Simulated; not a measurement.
# Structure relaxation of BaNiS₂

Level of theory: DFT PBE, scalar-relativistic, plane waves, PAW. Cutoff 420 eV, Γ-centred k mesh, Gaussian smearing, collinear spin, first started from parallel moments.

This is the end of a relaxation of cell and atoms.

```yaml
crystal:
  lattice:
    - [4.41320, 0.00000, 0.00000]
    - [0.00000, 4.41320, 0.00000]
    - [0.00000, 0.00000, 8.96338]
  atoms:
    - { symbol: Ba, position: [0.50000, 0.00000, 0.80244] }
    - { symbol: Ba, position: [0.00000, 0.50000, 0.19756] }
    - { symbol: Ni, position: [0.50000, 0.00000, 0.41481] }
    - { symbol: Ni, position: [0.00000, 0.50000, 0.58519] }
    - { symbol: S, position: [0.00000, 0.00000, 0.50000] }
    - { symbol: S, position: [0.50000, 0.50000, 0.50000] }
    - { symbol: S, position: [0.50000, 0.00000, 0.15733] }
    - { symbol: S, position: [0.00000, 0.50000, 0.84267] }
```

Energies over the elements count from the elements' standard structures at the same level, with no empirical corrections.

(1) What space group does it have?

(2) What is its formation energy per atom?

(3) Is it a metal?

(4) What net moment does it keep?

Results:

(1) P4/nmm (No. 129). Conventional cell: a = 4.413 Å, c = 8.963 Å. Around Ba lie 5 S at 3.14–3.18 Å, 5 Ni at 3.47–3.68 Å and 4 S at 3.50 Å (next Ba at 4.41 Å); around Ni lie 5 S at 2.31–2.33 Å; around S on Wyckoff site b (2 atoms of the primitive cell) lie 4 Ni at 2.33 Å; S on Wyckoff site c (2 atoms of the primitive cell) is coordinated by 1 Ni at 2.31 Å.

(2) -1.23 eV/atom.

(3) Yes, bands cross the Fermi level on the 8×8×4 mesh.

(4) 0.00 μB per atom, with site moments up to 0.00 μB.

The final run used a 8×8×4 mesh on its 8-atom cell and 0.10 eV smearing. For metals, differences of a few meV/atom aren't resolved.

Cost: 2 runs of about 7.5 core-minutes in all, on Arm Neoverse V2 (shared hosts).